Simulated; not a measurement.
# From barrier to diffusion: F in AlP

Level of theory: DFT PBEsol, scalar-relativistic, plane waves, PAW. (420 eV cutoff, 2×2×2 k-mesh, Gaussian smearing of 0.02 eV, no spin polarisation)

Host crystal, relaxed:

```
Al P
1.0
     3.86169    0.00000    0.00000
    -1.93084    3.34432    0.00000
     0.00000    0.00000    6.33963
Al P
2 2
Direct
  0.33333 0.66667 0.00009
  0.66667 0.33333 0.50009
  0.33333 0.66667 0.37491
  0.66667 0.33333 0.87491
```

In a supercell of 32 host sites with charge -1, interstitial F hops to an equivalent place, moving 3.18 Å. Climbing-image nudged elastic band at fixed cell; the order of the saddle wasn't checked, and the small cell leaves errors of about a tenth of an eV.

| image | path (Å) | E − E(0) (eV) |
| --- | --- | --- |
| 0 | 0.00 | 0.000 |
| 1 | 0.68 | 0.313 |
| 2 | 1.37 | 1.160 |
| 3 | 2.05 | 1.600 |
| 4 | 2.66 | 1.163 |
| 5 | 3.27 | 0.329 |
| 6 | 3.88 | 0.000 |

Q: What are the barriers forward and back, and what attempt frequency does the shape suggest?

A: Forward 1.60 eV, back 1.60 eV, the ends being level. For a sinusoidal profile E_b sin²(πx/l), with the F atom alone moving, ν = (1/l)√(E_b/2m) = 6.3×10¹² s⁻¹, within an order of magnitude of the customary 10¹³ s⁻¹; a true prefactor needs the vibrations at the minimum and at the saddle.

Q: With ν = 10¹³ s⁻¹, give the forward jump rate along this one path, the wait 1/k for that jump, the diffusivity D ≈ l²k and the distance √(Dt) covered in an hour at 300, 600 and 1000 K, taking the host as solid throughout.

A: k = ν exp(−E_b/k_BT):
```json
{"T (K)": "300", "k (1/s)": "1.3×10⁻¹⁴", "wait (s)": "7.5×10¹³", "D (cm²/s)": "1.4×10⁻²⁹", "√(Dt) in 1 h (nm)": "2.2×10⁻⁶"}
{"T (K)": "600", "k (1/s)": "0.37", "wait (s)": "2.7", "D (cm²/s)": "3.7×10⁻¹⁶", "√(Dt) in 1 h (nm)": "12"}
{"T (K)": "1000", "k (1/s)": "8.7×10⁴", "wait (s)": "1.2×10⁻⁵", "D (cm²/s)": "8.8×10⁻¹¹", "√(Dt) in 1 h (nm)": "5615"}
```

D = l²k holds for six equivalent jumps in three dimensions (z l²k/6) and is a scale otherwise. Long-range transport needs a connected net of such jumps, and traps slow it. D is that of an interstitial already there. An error of 0.1 eV in the barrier changes k by a factor of 48 at 300 K and 3.2 at 1000 K.

Cost: 1 run of about 16 core-minutes, on Intel Xeon Platinum 8488C (Sapphire Rapids) (shared hosts).